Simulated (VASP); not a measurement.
# CsBr (Pm-3m) in VASP: relaxation of cell and atoms with PBE

Aim: the relaxation of cell and atoms of CsBr with PBE.

Everything below comes from runs of VASP 6.6.1. Logs are shortened: lines on timing, memory, paths and dates and some standing lists are left out, and cuts for length are marked.

### 1 The cell of the first run

The structure is cubic, space group Pm-3m (No. 221). Conventional cell: a = 4.326 Å, b = 4.326 Å, c = 4.326 Å, α = 90.00°, β = 90.00°, γ = 90.00°. Within 4.9 Å of Cs (site symmetry m-3m) lie 8 Br at 3.75 Å and 6 Cs at 4.33 Å. Br (site symmetry m-3m) has 8 Cs at 3.75 Å and 6 Br at 4.33 Å within 4.9 Å.

### 2 Relaxation of cell and atoms, PBE

INCAR reads:

```
PREC = Accurate ; ENCUT = 600
EDIFF = 1E-6 ; ISMEAR = 0
SIGMA = 0.01 ; LREAL = False
LASPH = True ; NELM = 100
ALGO = Normal ; ISIF = 3
LWAVE = False ; LCHARG = False
GGA = PE ; IBRION = 2
NSW = 80 ; EDIFFG = -0.005
```

KPOINTS reads:

```
Automatic mesh
0
Gamma
  7 7 7
```

POSCAR reads:

```
CsBr
1.0
    4.3256222000      0.0000000000      0.0000000000
    0.0000000000      4.3256222000      0.0000000000
    0.0000000000      0.0000000000      4.3256222000
Cs Br
1 1
Direct
    0.0000000000      0.0000000000      0.0000000000
    0.5000000000      0.5000000000      0.5000000000
```

Potentials or basis: VASP PAW PBE potentials, release 64 (Cs_sv, Br).

On the command line:

```
$ cat potpaw_PBE.64/Cs_sv/POTCAR potpaw_PBE.64/Br/POTCAR > POTCAR
$ mpirun -np 1 vasp_std > vasp.out
```

OUTCAR:

```text
PREC = Accurate
   ENCUT = 600
   EDIFF = 1E-6
   ISMEAR = 0
   LREAL = False
   LASPH = True
   NELM = 100
   ISIF = 3
   GGA = PE
   IBRION = 2
   NSW = 80
   EDIFFG = -0.005

 ion  position               nearest neighbor table
   1  0.000  0.000  0.000-
   2  0.500  0.500  0.500-

  LATTYP: Found a simple cubic cell.
 ALAT       =     4.3256222000

  Lattice vectors:

 A1 = (   4.3256222000,   0.0000000000,   0.0000000000)
 A2 = (   0.0000000000,   4.3256222000,   0.0000000000)
 A3 = (   0.0000000000,   0.0000000000,   4.3256222000)

Analysis of symmetry for initial positions (statically):
=====================================================================
 Subroutine PRICEL returns:
 Original cell was already a primitive cell.

 Routine SETGRP: Setting up the symmetry group for a
 simple cubic supercell.

 Subroutine GETGRP returns: Found 48 space group operations
 (whereof 48 operations were pure point group operations)
 out of a pool of 48 trial point group operations.

The static configuration has the point symmetry O_h .

Analysis of symmetry for dynamics (positions and initial velocities):
=====================================================================
 Subroutine PRICEL returns:
 Original cell was already a primitive cell.

 Routine SETGRP: Setting up the symmetry group for a
 simple cubic supercell.

 Subroutine GETGRP returns: Found 48 space group operations
 (whereof 48 operations were pure point group operations)
 out of a pool of 48 trial point group operations.

The dynamic configuration has the point symmetry O_h .

 Subroutine INISYM returns: Found 48 space group operations
 (whereof 48 operations are pure point group operations),
 and found     1 'primitive' translations

----------------------------------------------------------------------------------------

                                     Primitive cell

  volume of cell :      80.9367

  direct lattice vectors                    reciprocal lattice vectors
     4.325622200  0.000000000  0.000000000     0.231180615  0.000000000  0.000000000
     0.000000000  4.325622200  0.000000000     0.000000000  0.231180615  0.000000000
     0.000000000  0.000000000  4.325622200     0.000000000  0.000000000  0.231180615

  length of vectors
     4.325622200  4.325622200  4.325622200     0.231180615  0.231180615  0.231180615

  position of ions in fractional coordinates (direct lattice)
     0.000000000  0.000000000  0.000000000
     0.500000000  0.500000000  0.500000000

  ion indices of the primitive-cell ions
   primitive index   ion index
                 1           1
                 2           2

----------------------------------------------------------------------------------------

 KPOINTS: Automatic mesh

Automatic generation of k-mesh.
 Grid dimensions read from file:
 generate k-points for:    7    7    7

 Generating k-lattice:

  Cartesian coordinates                     Fractional coordinates (reciprocal lattice)
     0.033025802  0.000000000  0.000000000     0.142857143  0.000000000  0.000000000
     0.000000000  0.033025802  0.000000000     0.000000000  0.142857143  0.000000000
     0.000000000  0.000000000  0.033025802     0.000000000  0.000000000  0.142857143

  Length of vectors
     0.033025802  0.033025802  0.033025802

  Shift w.r.t. Gamma in fractional coordinates (k-lattice)
     0.000000000  0.000000000  0.000000000

 Subroutine IBZKPT returns following result:
 ===========================================

 Found     20 irreducible k-points:

 Following reciprocal coordinates:
            Coordinates               Weight
  0.000000  0.000000  0.000000      1.000000
  0.142857  0.000000  0.000000      6.000000
  0.285714  0.000000  0.000000      6.000000
  0.428571  0.000000  0.000000      6.000000
  0.142857  0.142857  0.000000     12.000000
  0.285714  0.142857  0.000000     24.000000
[... 12 lines left out ...]
  0.428571  0.428571  0.285714     24.000000
  0.428571  0.428571  0.428571      8.000000
   k-points           NKPTS =     20   k-points in BZ     NKDIM =     20   number of bands    NBANDS=     12
   number of dos      NEDOS =    301   number of ions     NIONS =      2
   total plane-waves  NPLWV =  46656
   dimension x,y,z NGX =    36 NGY =   36 NGZ =   36
   dimension x,y,z NGXF=    72 NGYF=   72 NGZF=   72
   ions per type =               1   1
   NGX,Y,Z   is equivalent  to a cutoff of  13.84, 13.84, 13.84 a.u.
   NGXF,Y,Z  is equivalent  to a cutoff of  27.67, 27.67, 27.67 a.u.
 SYSTEM =  unknown system
   PREC   = accura    normal or accurate (medium, high low for compatibility)
   ISTART =      0    job   : 0-new  1-cont  2-samecut
   ICHARG =      2    charge: 1-file 2-atom 10-const
   ISPIN  =      1    spin polarized calculation?
   LNONCOLLINEAR =      F non collinear calculations
   LSORBIT =      F    spin-orbit coupling
   LASPH  =      T    aspherical Exc in radial PAW
   ENCUT  =  600.0 eV  44.10 Ry    6.64 a.u.   8.64  8.64  8.64*2*pi/ulx,y,z
   NELM   =    100;   NELMIN=  2; NELMDL= -5     # of ELM steps
   EDIFF  = 0.1E-05   stopping-criterion for ELM
   LREAL  =      F    real-space projection
   EDIFFG = -.5E-02   stopping-criterion for IOM
   NSW    =     80    number of steps for IOM
   IBRION =      2    ionic relax: 0-MD 1-quasi-New 2-CG
   NFREE  =      1    steps in history (QN), initial steepest desc. (CG)
   ISIF   =      3    stress and relaxation
   ISYM   =      2    0-nonsym 1-usesym 2-fastsym
   POTIM  = 0.5000    time-step for ionic-motion
   TEBEG  =    0.0;   TEEND  =   0.0 temperature during run
   PSTRESS=    0.0 pullay stress
   NELECT =      16.0000    total number of electrons
   NUPDOWN=      -1.0000    fix difference up-down
   EMIN   =  10.00;   EMAX   =-10.00  energy-range for DOS
   EFERMI =   0.00;   METHOD = LEGACY
   ISMEAR =     0;   SIGMA  =   0.01  broadening in eV -4-tet -1-fermi 0-gaus
   EFERMI_NEDOS =   21; number of points for ismear=-14 and -15
   IALGO  =     38    algorithm
   IMIX   =      4    mixing-type and parameters
     AMIX     =   0.40;   BMIX     =  1.00
     AMIX_MAG =   1.60;   BMIX_MAG =  1.00
  volume/ion in A,a.u.               =      40.47       273.09
  Fermi-wavevector in a.u.,A,eV,Ry     =   0.953673  1.802181 12.374397  0.909493
  Thomas-Fermi vector in A             =   2.082350
   LORBIT       =      0    0 simple, 1 ext, 2 COOP (PROOUT), +10 PAW based schemes
   GGA     = PE    functional components
   LHFCALC =     F    Hartree Fock is set to
   AEXX    =    0.0000 exact exchange contribution
   IVDW    =     0    specifies the selected vdW correction
   LEPSILON=     F    determine dielectric tensor
   LRPA    =     F    only Hartree local field effects (RPA)
 conjugate gradient relaxation of ions
 non-spin polarized calculation
 Gauss-broadening in eV      SIGMA  =   0.01
  energy-cutoff  :      600.00
  volume of cell :       80.94
 maximum number of plane-waves:      2726
 NGX is ok and might be reduce to    36
   NGX = 17   NGY = 17   NGZ = 17

--------------------------------------- Ionic step        1  -------------------------------------------

 number of electron      16.0000003 magnetization

 Free energy of the ion-electron system (eV)
  ---------------------------------------------------
  ext. energy  EPLUGINS =         0.00000000
  ---------------------------------------------------
  free energy    TOTEN  =        -6.01657660 eV

  energy without entropy =       -6.01657660  energy(sigma->0) =       -6.01657660

------------------------ aborting loop because EDIFF is reached ----------------------------------------

  FORCE on cell =-STRESS in cart. coord.  units (eV):
  Direction    XX          YY          ZZ          XY          YZ          ZX
  --------------------------------------------------------------------------------------
  -------------------------------------------------------------------------------------
  Total        0.3288685      0.3288685      0.3288685      0.0000000      0.0000000      0.0000000
  in kB        6.5100917      6.5100917      6.5100917      0.0000000      0.0000000      0.0000000
  external PRESSURE =       6.5100917 kB  Pullay stress =       0.0000000 kB

 VOLUME and BASIS-vectors are now :
 -----------------------------------------------------------------------------
  energy-cutoff  :      600.00
  volume of cell :       80.94
      direct lattice vectors                 reciprocal lattice vectors
     4.325622200  0.000000000  0.000000000     0.231180615  0.000000000  0.000000000
     0.000000000  4.325622200  0.000000000     0.000000000  0.231180615  0.000000000
     0.000000000  0.000000000  4.325622200     0.000000000  0.000000000  0.231180615
[... 73 lines left out ...]
 POSITION                                       TOTAL-FORCE (eV/Angst)
 -----------------------------------------------------------------------------------
      0.00000      0.00000      0.00000        -0.000000      0.000000      0.000000
      2.19200      2.19200      2.19200         0.000000      0.000000      0.000000
 -----------------------------------------------------------------------------------
    total drift:                                0.000000      0.000000      0.000000

  FREE ENERGIE OF THE ION-ELECTRON SYSTEM (eV)
  ---------------------------------------------------
  free  energy   TOTEN  =        -6.0239788303 eV

  energy  without entropy=       -6.0239788303  energy(sigma->0) =       -6.02397883

--------------------------------------- Ionic step        4  -------------------------------------------

 number of electron      16.0000002 magnetization

 Free energy of the ion-electron system (eV)
  ---------------------------------------------------
  ext. energy  EPLUGINS =         0.00000000
  ---------------------------------------------------
  free energy    TOTEN  =        -6.02412934 eV

  energy without entropy =       -6.02412934  energy(sigma->0) =       -6.02412934

 E-fermi :  -0.6092     XC(G=0):  -7.7521

 val. band max:       -0.6535636541   @ k =   0.4286   0.4286   0.0000
 cond. band min:       3.6000394980   @ k =   0.0000   0.0000   0.0000
 fundamental gap:      4.2536031521
 Fermi energy:        -0.6092267094

 k-point     1 :       0.0000    0.0000    0.0000
  band No.  band energies     occupation
      1     -20.5370      2.00000
      2     -12.9270      2.00000
      3      -7.1580      2.00000
      4      -7.1580      2.00000
      5      -7.1580      2.00000
      6      -0.6597      2.00000
      7      -0.6597      2.00000
      8      -0.6597      2.00000
      9       3.6000      0.00000
     10       4.3308      0.00000
     11       4.3308      0.00000
     12       8.2396      0.00000

 k-point     2 :       0.1429    0.0000    0.0000
  band No.  band energies     occupation
      1     -20.5298      2.00000
      2     -12.9272      2.00000
      3      -7.2262      2.00000
      4      -7.1433      2.00000
      5      -7.1433      2.00000
      6      -0.9367      2.00000
      7      -0.6881      2.00000
      8      -0.6881      2.00000
      9       4.0544      0.00000
     10       4.4529      0.00000
     11       4.7359      0.00000
     12       8.1261      0.00000
[... 290 lines left out ...]
 POSITION                                       TOTAL-FORCE (eV/Angst)
 -----------------------------------------------------------------------------------
      0.00000      0.00000      0.00000        -0.000000      0.000000      0.000000
      2.19616      2.19616      2.19616         0.000000      0.000000      0.000000
 -----------------------------------------------------------------------------------
    total drift:                                0.000000      0.000000      0.000000

  FREE ENERGIE OF THE ION-ELECTRON SYSTEM (eV)
  ---------------------------------------------------
  free  energy   TOTEN  =        -6.0241293379 eV

  energy  without entropy=       -6.0241293379  energy(sigma->0) =       -6.02412934

 reached required accuracy - stopping structural energy minimisation
```

It took 70 s on 1 thread of Intel Xeon 8259CL, shared host; peak memory 0.23 GiB.

What came out:

```
Free energy                           : -6.0241 eV
Relaxed volume                        : 42.37 Å³/atom
Relaxed cell                          : a = 4.392 Å, b = 4.392 Å, c = 4.392 Å, α = 90.00°, β = 90.00°, γ = 90.00°
Space group after relaxing (to 0.1 Å) : Pm-3m (No. 221)
Energy gained by relaxing             : 3.8 meV/atom
Ionic steps                           : 4
Pressure after relaxing               : 0.0 GPa
Band gap on the k mesh                : 4.25 eV (least direct gap 4.26 eV)
```

The path:
```tsv
step	energy change (eV)	largest force (eV/Å)	pressure (GPa)	volume (Å³)
1	0.0000	0.0000	0.65	80.94
2	-0.0057	0.0000	0.29	82.88
3	-0.0074	0.0000	0.07	84.26
4	-0.0076	0.0000	0.00	84.74
```

Final structure:
```xyz
2
Lattice="4.3923 0.0000 0.0000 0.0000 4.3923 0.0000 0.0000 0.0000 4.3923" Properties=species:S:1:pos:R:3 pbc="T T T"
Cs    0.0000    0.0000    0.0000
Br    2.1962    2.1962    2.1962
```

Caveat: spin-orbit coupling is left out, which moves the levels of the heavy elements; an odd mesh through Γ misses points on the zone boundary, where band edges can lie.
